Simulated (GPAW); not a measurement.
Runs of GPAW 26.7.0 on SbAs. Symmetry: R3m, No. 160, trigonal system. The conventional cell has a = 4.065 Å, b = 4.065 Å, c = 11.150 Å, α = 90.00°, β = 90.00°, γ = 120.00°. Sb (site symmetry 3m) is surrounded by 3 As at 2.73 Å. As (site symmetry 3m) has 3 Sb at 2.73 Å as nearest neighbours. The cell is a database's computed one.

```csv
task,level,potentials or basis,cell,cutoff (eV),maxiter,convergence,optimizer,fmax,max steps,gap on the mesh (eV),pressure (GPa),largest force (eV/Å)
single point,PBEsol,"PAW data sets generated in the run's folder for this functional, pw",as given,450,120,default,-,-,-,none,-2.9,0.05
relaxation of cell and atoms,PBEsol,"PAW data sets generated in the run's folder for this functional, pw",relaxed to 30 GPa,600,150,density=1e-05 forces=0.0001,BFGS,0.02 eV/Å,60,none,29.9,0.01
single point,LDA,"the program's PAW data sets (release 1.2.1) made for this functional, pw",as given,450,120,default,-,-,-,none,(a),0.06
relaxation of cell and atoms,PBEsol,"PAW data sets generated in the run's folder for this functional, pw",relaxed to 2 GPa,600,150,density=1e-05 forces=0.0001,BFGS,0.02 eV/Å,60,none,2.0,0.01
relaxation of cell and atoms,PBEsol,"PAW data sets generated in the run's folder for this functional, pw",relaxed to 20 GPa,600,150,density=1e-05 forces=0.0001,BFGS,0.02 eV/Å,60,none,20.0,0.01
```

Alike in all rows: no spin polarisation; k mesh 6 × 6 × 6; smearing fermi-dirac 0.05 eV.

Task: Estimate the missing entries.

Result: (a) -4.3.

Caveats: the real-space grid changes only in steps as the cell moves (some runs); the cutoff is short for stress and forces, so pressures can be off by a GPa or more (some runs).

A k mesh can miss the band edges, and the runs leave out spin-orbit coupling on As, Sb.

A gap of «none» marks a metal or a gap under the smearing width.

Wall time of the runs with 2 atoms in the input: LDA single point, 7.9 s on one thread of Intel Xeon 6975P-C (Granite Rapids); PBEsol single point, 21 s on one thread of Intel Xeon Platinum 8259CL (Skylake/Cascade Lake); PBEsol cell relaxation (3 runs), 2.8 to 5.5 min each on one thread of Arm Neoverse V2. Each time covers all that its run computed. The hosts were shared with other jobs.
